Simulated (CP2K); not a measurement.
Settings test, CP2K on F

Simulated with CP2K 2026.2. This is a test of settings. The cell began as a database structure and was relaxed with r2SCAN+rVV10 in plane waves (unnamed code). All runs are without spin polarisation.

Space group C2/c (No. 15), monoclinic; a = 4.922 Å, b = 3.261 Å, c = 6.483 Å, β = 90.2° in the conventional setting, 13.01 Å³ an atom. F has 1 F at 1.40 Å.

The base run uses PBE in the SZV-MOLOPT-SR basis.

```
&GLOBAL
 PROJECT run
 RUN_TYPE ENERGY_FORCE
 PRINT_LEVEL LOW
&END GLOBAL
&FORCE_EVAL
 METHOD QS
 STRESS_TENSOR ANALYTICAL
 &DFT
  BASIS_SET_FILE_NAME BASIS_MOLOPT
  POTENTIAL_FILE_NAME GTH_POTENTIALS
  &QS
   EXTRAPOLATION USE_GUESS
  &END QS
  &MGRID
   CUTOFF 700
   REL_CUTOFF 50
  &END MGRID
  &XC
   &XC_FUNCTIONAL PBE
   &END XC_FUNCTIONAL
  &END XC
  &KPOINTS
   SCHEME MONKHORST-PACK 5 5 3
   SYMMETRY F
   FULL_GRID F
  &END KPOINTS
  &SCF
   ADDED_MOS 10
   EPS_SCF 1e-6
   MAX_SCF 80
   &DIAGONALIZATION
   &END DIAGONALIZATION
   &MIXING
    METHOD BROYDEN_MIXING
    ALPHA 0.3
   &END MIXING
   &SMEAR
    METHOD FERMI_DIRAC
    ELECTRONIC_TEMPERATURE [K] 232
   &END SMEAR
   &PRINT
    &ITERATION_INFO
    &END ITERATION_INFO
   &END PRINT
  &END SCF
  &PRINT
   &BAND_STRUCTURE
    FILE_NAME bands.bs
    ADDED_MOS 6
    &KPOINT_SET
     UNITS B_VECTOR
     SPECIAL_POINT 0.00000000 0.00000000 0.00000000
     NPOINTS 0
    &END KPOINT_SET
    &KPOINT_SET
     UNITS B_VECTOR
     SPECIAL_POINT -0.35971510 0.35971510 0.00000000
     NPOINTS 0
    &END KPOINT_SET
    &KPOINT_SET
     UNITS B_VECTOR
     SPECIAL_POINT -0.64028490 -0.35971510 0.00000000
     NPOINTS 0
    &END KPOINT_SET
    &KPOINT_SET
     UNITS B_VECTOR
     SPECIAL_POINT -0.50000000 -0.50000000 0.00000000
     NPOINTS 0
    &END KPOINT_SET
    &KPOINT_SET
     UNITS B_VECTOR
     SPECIAL_POINT -0.50000000 -0.50000000 0.50000000
     NPOINTS 0
    &END KPOINT_SET
    &KPOINT_SET
     UNITS B_VECTOR
     SPECIAL_POINT -0.64059670 -0.35940330 0.50000000
     NPOINTS 0
    &END KPOINT_SET
    &KPOINT_SET
     UNITS B_VECTOR
     SPECIAL_POINT -0.35940330 0.35940330 0.50000000
     NPOINTS 0
    &END KPOINT_SET
    &KPOINT_SET
     UNITS B_VECTOR
     SPECIAL_POINT 0.00000000 0.00000000 0.50000000
     NPOINTS 0
    &END KPOINT_SET
    &KPOINT_SET
     UNITS B_VECTOR
     SPECIAL_POINT -0.50000000 0.00000000 0.50000000
     NPOINTS 0
    &END KPOINT_SET
   &END BAND_STRUCTURE
  &END PRINT
 &END DFT
 &SUBSYS
  &CELL
   A 2.95231006 0.00000000 0.00000000
   B 1.15138567 2.71853742 0.00000000
   C -0.02023182 -0.01340279 6.48340841
  &END CELL
  &COORD
   SCALED
   F 0.59627414 0.90355273 0.59659446
   F 0.09644727 0.40372586 0.90340554
   F 0.40372586 0.09644727 0.40340554
   F 0.90355273 0.59627414 0.09659446
  &END COORD
  &KIND F
   BASIS_SET SZV-MOLOPT-SR-GTH
   POTENTIAL GTH-PBE
  &END KIND
 &END SUBSYS
 &PRINT
  &STRESS_TENSOR
  &END STRESS_TENSOR
  &FORCES
  &END FORCES
 &END PRINT
&END FORCE_EVAL
```

Command: `cp2k.psmp -i run.inp`. It took 1.7 s on 2 threads of Arm Neoverse V2, with other jobs on the host, peak memory 0.27 GiB.

It converged with a gap of 2.87 eV and a pressure of 21.57 GPa (positive in compression). Pressures on CP2K's grid carry noise of some tenths of a GPa.

Each further run moved one setting: KPOINTS (Monkhorst-Pack mesh); REL_CUTOFF (grid cutoff relative to the Gaussians, in Ry); CUTOFF (density grid cutoff in Ry); ALPHA (mixing weight). Changes are from the base run, which isn't itself converged in every setting; energies of another Hamiltonian, functional, basis or charge aren't compared, and those at a high electronic temperature are mostly its entropy term. CP2K's gap is over the listed points.

```csv
setting,how it ended,gap change (eV),energy change (meV/atom),pressure change (GPa),time (s)
KPOINTS = 3x3x3,converged,0.00,0.3,0.02,1.5
REL_CUTOFF = 80,converged,0.00,0.0,0.00,1.9
KPOINTS = 7x7x7,converged,0.00,0.0,0.00,2.8
KPOINTS = 2x2x2,converged,0.00,-20.0,-0.72,1.5
CUTOFF = 200,converged,0.03,-52.9,0.74,1
ALPHA = 1.5 (poor on purpose),converged,0.00,0.0,0.00,1.7
```

KPOINTS = 3x3x3 changes nothing that matters here. REL_CUTOFF = 80 changes nothing that matters here. KPOINTS = 7x7x7 changes nothing that matters here. ALPHA = 1.5 changes nothing that matters here.
